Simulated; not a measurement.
# InGaAs₂ (P-4m2), ideal shear of a crystal plane

Level of theory: DFT r2SCAN, scalar-relativistic, plane waves, PAW. Cutoff 500 eV, Γ-centred 8×8×3 k-points, Gaussian smearing of 0.03 eV. No spin polarisation. Energies are free energies at this smearing, counted from the undisturbed cell; pressure is positive in compression.

The undisturbed cell (relaxed at this level; it needn't be the usual structure):

```xyz
8
Lattice="-4.1533 0.0000 0.0000 0.0000 -4.1533 0.0000 0.0000 0.0000 11.8446" Properties=species:S:1:pos:R:3 pbc="T T T"
In    0.0000    0.0000    0.7989
In    0.0000    0.0000    6.7212
Ga   -2.0766   -2.0766    9.6824
Ga   -2.0766   -2.0766    3.7601
As   -2.0766    0.0000    2.3973
As   -2.0766    0.0000    8.3196
As    0.0000   -2.0766   11.0452
As    0.0000   -2.0766    5.1229
```

The cut lies on the cell's a–b face, a (0 0 1) plane (indices in the standard cell, whose axes needn't be the Cartesian ones shown) of area 17.25 Å², between layers 1.60 Å apart. Vector c is tilted by f times 0·a + 1·b (length 4.153 Å) with the atoms' Cartesian places fixed: one unrelaxed fault a cell. The traction is dγ/du, the slope of γ against the slip u in Å. Some rows repeat others by symmetry and weren't run.

```
     f  γ (mJ/m²) traction (GPa)
0.0000          0             0.0
0.1000        604            30.4
0.2000       2713            73.8
0.3000       6850           123.3
0.4000      12183           116.5
0.5000      14903             0.0
0.6000      12183          -116.5
0.7000       6850          -123.3
0.8000       2713           -73.8
0.9000        604           -30.4
```

Q: Read off the first barrier and the stress needed to climb it, and compare with Frenkel's sinusoid.

A: The first sampled maximum lies at f = 0.500, a slip of 2.08 Å, with γ ≈ 14903 mJ/m², which stands in for the unstable fault energy γ_us, and the steepest sampled slope before it is 123.3 GPa. A sinusoid γ = γ_us sin²(πu/λ) with its maximum there has λ = 4.15 Å and a largest slope πγ_us/λ = 112.7 GPa (1 mJ/m² per Å = 0.01 GPa).

Q: Is there a metastable fault on this line?

A: Apart from points where γ returns to about zero, no local minimum shows among the samples, so at this sampling the line offers no fault for a dislocation to split on; a fault can still lie off the line.

The cut is rigid; relaxing the faces lowers these energies and usually the stresses.

Cost: 6 runs of about 9.9 core-minutes in all, on Intel Xeon Platinum 8488C (Sapphire Rapids) (shared hosts).